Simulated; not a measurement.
# MnAs (P6_3/mmc): settings compared, part 3 of 3

The steps go on from the part before.

## Step 4: Band structure, HSE03, collinear spin, ferromagnetic start

input.yaml

```yaml
crystal:
  lattice:
    - [3.71, 0.0, 0.0]
    - [-1.855, 3.212954248, 0.0]
    - [0.0, 0.0, 5.691]
  atoms:
    - { symbol: As, position: [0.6666666667, 0.3333333333, 0.75] }
    - { symbol: As, position: [0.3333333333, 0.6666666667, 0.25] }
    - { symbol: Mn, position: [0.0, 0.0, 0.5], spin: 4.0 }
    - { symbol: Mn, position: [0.0, 0.0, 0.0], spin: 4.0 }
hamiltonian:
  xc: { exchange: pbe, correlation: pbe, exx: { coeff: 0.25, omega: 0.3 } }
  pseudopotentials: { kind: paw }
magnetization:
  spin_polarized: true
kpoints:
  mp_grid: { grid: [4, 4, 3] }
  band_path:
    path:
      - [[0.0, 0.0, 0.0], [0.5, 0.0, 0.0], [0.3333333333, 0.3333333333, 0.0], [0.0, 0.0, 0.0], [0.0, 0.0, 0.5], [0.5, 0.0, 0.5], [0.3333333333, 0.3333333333, 0.5], [0.0, 0.0, 0.5]]
      - [[0.5, 0.0, 0.5], [0.5, 0.0, 0.0]]
      - [[0.3333333333, 0.3333333333, 0.0], [0.3333333333, 0.3333333333, 0.5]]
    npoints: 4
scf:
  occupations: { method: fermi_dirac, width: 0.05 }
  n_extra_bands: 10
output:
  forces: true
  stress: true
  eigenvalues: true
  fatbands: false
  write_density: true
  write_potential: true
  elf: true
  volumetric_format: npy
```

Run with:

```bash
$ dft run input.yaml --threads 2 --pin off --max-ram 5632MiB --backend cpu --events-out ev --progress --plain --runs-dir out
```

Wall time 8.9 min (2 threads of Intel Xeon Platinum 8259CL at 2.50GHz (Skylake/Cascade Lake), shared host); peak memory 1.1 GiB.

The run converged. Its results:

* Free energy: -17512.0210 eV
* Pressure: 9.3 GPa
* Band gap on the k mesh: none (metal or under the smearing width)
* Net moment: 7.94 μB per cell
* Absolute moment: 8.99 μB per cell
* Site moments: As -0.19; Mn +4.02 μB

Levels at the corners of the path, in eV from the Fermi level:
Spin up:
```csv
point,band 32,band 33,band 34,band 35,band 36,band 37
Γ,0.54,0.54,1.85,2.47,2.47,3.92
M,-3.76,-2.48,-2.30,0.26,2.85,4.62
K,-3.37,-1.34,-1.34,-0.88,-0.88,2.79
Γ,0.54,0.54,1.85,2.47,2.47,3.92
A,-1.90,1.76,1.76,1.76,1.76,5.55
L,-4.23,-0.18,-0.18,0.78,0.78,4.29
H,-3.72,-3.28,-3.28,2.51,2.51,5.76
A,-1.90,1.76,1.76,1.76,1.76,5.55
L,-4.23,-0.18,-0.18,0.78,0.78,4.29
M,-3.76,-2.48,-2.30,0.26,2.85,4.62
K,-3.37,-1.34,-1.34,-0.88,-0.88,2.79
H,-3.72,-3.28,-3.28,2.51,2.51,5.76
```
Spin down:
| point | band 23 | band 24 | band 25 | band 26 | band 27 | band 28 | band 29 | band 30 |
| --- | --- | --- | --- | --- | --- | --- | --- | --- |
| Γ | -2.93 | 0.02 | 0.33 | 0.33 | 1.21 | 1.21 | 1.21 | 1.35 |
| M | -3.93 | -3.39 | -2.76 | -2.51 | -0.42 | 2.21 | 2.26 | 2.55 |
| K | -4.72 | -3.43 | -3.43 | -3.29 | 1.53 | 2.25 | 2.32 | 2.32 |
| Γ | -2.93 | 0.02 | 0.33 | 0.33 | 1.21 | 1.21 | 1.21 | 1.35 |
| A | -1.93 | -1.93 | -1.93 | -1.93 | 1.94 | 1.94 | 1.94 | 1.94 |
| L | -2.61 | -2.61 | -2.53 | -2.53 | 1.10 | 1.10 | 2.76 | 2.76 |
| H | -5.10 | -5.10 | -2.23 | -2.23 | 1.94 | 1.94 | 2.21 | 2.21 |
| A | -1.93 | -1.93 | -1.93 | -1.93 | 1.94 | 1.94 | 1.94 | 1.94 |
| L | -2.61 | -2.61 | -2.53 | -2.53 | 1.10 | 1.10 | 2.76 | 2.76 |
| M | -3.93 | -3.39 | -2.76 | -2.51 | -0.42 | 2.21 | 2.26 | 2.55 |
| K | -4.72 | -3.43 | -3.43 | -3.29 | 1.53 | 2.25 | 2.32 | 2.32 |
| H | -5.10 | -5.10 | -2.23 | -2.23 | 1.94 | 1.94 | 2.21 | 2.21 |

Caveat: the k mesh is coarse (spacing up to 0.49 Å⁻¹), so the values aren't converged, least of all with exact exchange; the magnetic or orbital state may not be the lowest; only a ferromagnetic start was run, and an antiferromagnetic order may lie lower in energy; the PAW data sets come from PBE, with cores solved anew for the run's functional, which leaves a small shift of forces and pressure; the thresholds are loose for stress.

## Step 5: Band structure, HSEsol, collinear spin, ferromagnetic start

input.yaml, as its differences from that of step 4:

```diff
@@ -11,3 +11,6 @@
 hamiltonian:
-  xc: { exchange: pbe, correlation: pbe, exx: { coeff: 0.25, omega: 0.3 } }
+  xc:
+    exchange: hjs_pbesol
+    correlation: pbesol
+    exx: { coeff: 0.25, omega: 0.207 }
   pseudopotentials: { kind: paw }
@@ -31,5 +34 @@
   fatbands: false
-  write_density: true
-  write_potential: true
-  elf: true
-  volumetric_format: npy
```

Run with:

```bash
$ dft run input.yaml --threads 2 --pin off --max-ram 5632MiB --backend cpu --events-out ev --progress --plain --runs-dir out
```

Run time: 9.1 min. Hardware: 2 threads of Intel Xeon Platinum 8259CL at 2.50GHz (Skylake/Cascade Lake), shared host; peak memory 1 GiB.

Results (log left out):

* Free energy: -17407.3069 eV
* Pressure: 5.8 GPa
* Band gap on the k mesh: none (metal or under the smearing width)
* Net moment: 7.95 μB per cell
* Absolute moment: 8.97 μB per cell
* Site moments: As -0.18; Mn +4.02 μB

Stress tensor (GPa, compression positive):
```
5.90 0.00 0.00
0.00 5.90 0.00
0.00 0.00 5.62
```

Levels at the corners of the path, in eV from the Fermi level:
Spin up:
```tsv
point	band 31	band 32	band 33	band 34	band 35	band 36	band 37	band 38
Γ	-2.92	0.52	0.52	1.89	2.50	2.50	3.94	5.47
M	-4.34	-3.90	-2.63	-2.44	0.29	2.90	4.69	4.87
K	-4.38	-3.53	-1.39	-1.39	-0.96	-0.96	2.87	9.24
Γ	-2.92	0.52	0.52	1.89	2.50	2.50	3.94	5.47
A	-2.01	-2.01	1.77	1.77	1.77	1.77	5.60	5.60
L	-4.39	-4.39	-0.23	-0.23	0.76	0.76	4.35	4.35
H	-3.88	-3.88	-3.43	-3.43	2.58	2.58	5.83	5.83
A	-2.01	-2.01	1.77	1.77	1.77	1.77	5.60	5.60
L	-4.39	-4.39	-0.23	-0.23	0.76	0.76	4.35	4.35
M	-4.34	-3.90	-2.63	-2.44	0.29	2.90	4.69	4.87
K	-4.38	-3.53	-1.39	-1.39	-0.96	-0.96	2.87	9.24
H	-3.88	-3.88	-3.43	-3.43	2.58	2.58	5.83	5.83
```
Spin down:
```tsv
point	band 22	band 23	band 24	band 25	band 26	band 27	band 28	band 29	band 30	band 31
Γ	-3.06	-3.06	0.03	0.34	0.34	1.24	1.26	1.26	1.39	1.39
M	-4.74	-4.05	-3.53	-2.89	-2.60	-0.43	2.29	2.36	2.63	2.82
K	-4.87	-4.87	-3.55	-3.55	-3.41	1.59	2.29	2.40	2.40	2.71
Γ	-3.06	-3.06	0.03	0.34	0.34	1.24	1.26	1.26	1.39	1.39
A	-3.61	-2.02	-2.02	-2.02	-2.02	2.01	2.01	2.01	2.01	2.06
L	-6.67	-2.73	-2.73	-2.64	-2.64	1.15	1.15	2.85	2.85	3.00
H	-5.74	-5.26	-5.26	-2.33	-2.33	2.00	2.00	2.28	2.28	3.02
A	-3.61	-2.02	-2.02	-2.02	-2.02	2.01	2.01	2.01	2.01	2.06
L	-6.67	-2.73	-2.73	-2.64	-2.64	1.15	1.15	2.85	2.85	3.00
M	-4.74	-4.05	-3.53	-2.89	-2.60	-0.43	2.29	2.36	2.63	2.82
K	-4.87	-4.87	-3.55	-3.55	-3.41	1.59	2.29	2.40	2.40	2.71
H	-5.74	-5.26	-5.26	-2.33	-2.33	2.00	2.00	2.28	2.28	3.02
```

Caveat: the k mesh is coarse (spacing up to 0.49 Å⁻¹), so the values aren't converged, least of all with exact exchange; the magnetic or orbital state may not be the lowest; only a ferromagnetic start was run, and an antiferromagnetic order may lie lower in energy; the PAW data sets come from PBE, with cores solved anew for the run's functional, which leaves a small shift of forces and pressure; the thresholds are loose for stress.

## Step 6: Summary

| level | spin | k mesh | points for each segment of the path | mesh quality | gap on the mesh (eV) | pressure (GPa) | moment (μB) |
| --- | --- | --- | --- | --- | --- | --- | --- |
| LDA | non-collinear, ferromagnetic start, SOC | 6 × 6 × 4 | 14 | not flagged | none | -13.5 | 6.03 |
| PBEsol | collinear, ferromagnetic start | 8 × 8 × 5 | 14 | not flagged | none | -8.7 | 6.23 |
| HSE03 | collinear, ferromagnetic start | 4 × 4 × 3 | 4 | coarse | none | 9.3 | 7.94 |
| HSEsol | collinear, ferromagnetic start | 4 × 4 × 3 | 4 | coarse | none | 5.8 | 7.95 |

Alike in all rows: task band structure; potentials or basis built-in PAW; cell as given; cutoff (eV) 420; smearing fermi-dirac 0.05 eV.

Caveats: some runs use coarse meshes; the PAW data sets come from PBE, with cores solved anew for the run's functional, which leaves a small shift of forces and pressure; the thresholds are loose for stress (some runs); the magnetic or orbital state may not be the lowest (some runs).

Total energies depend on the potentials used, so only differences within one code and one set of settings carry meaning.
